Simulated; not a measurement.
Superlattices of relaxed bulk TaC (Fm-3m, 11.20 Å³/atom, gap on the mesh 0.00 eV) and TiC in the same structure; m/n counts planes of the exchanged element, first for TaC. Cell and atoms are relaxed, and the formation energy counts from both relaxed end members.

Method: DFT PBE, scalar-relativistic, plane waves, PAW.

Cutoff 420 eV, Gaussian smearing of 0.10 eV, energies at zero smearing, symmetry of each start kept, no spin polarisation.

| start | atoms | k mesh | formation energy (meV/atom) | volume (Å³/atom) |
| --- | --- | --- | --- | --- |
| 4/2 along [110] | 12 | 12×8×4 | -36.3 | 10.89 |
| 3/1 along [001] | 8 | 12×12×4 | -37.1 | 10.98 |
| 1/5 along [001] | 12 | 12×12×4 | -28.2 | 10.38 |
| 2/4 along [001] | 12 | 12×12×4 | -29.6 | 10.58 |

Zero in every row: gap on the mesh (eV).

Spin-orbit coupling is left out, which matters for the bands of heavy elements.

Small energy differences in metals hang on the k mesh (about 10 mJ/m² or 1 to 2 meV/atom on the mesh of the relaxation).

Run times: 9 timed runs behind this needed 2.5 s to 3 min of wall time each (median 24 s), on 1 to 4 threads of Arm Neoverse N1 or Intel Xeon Platinum 8488C (Sapphire Rapids), where recorded. Some hosts were shared, and the program was a development build.
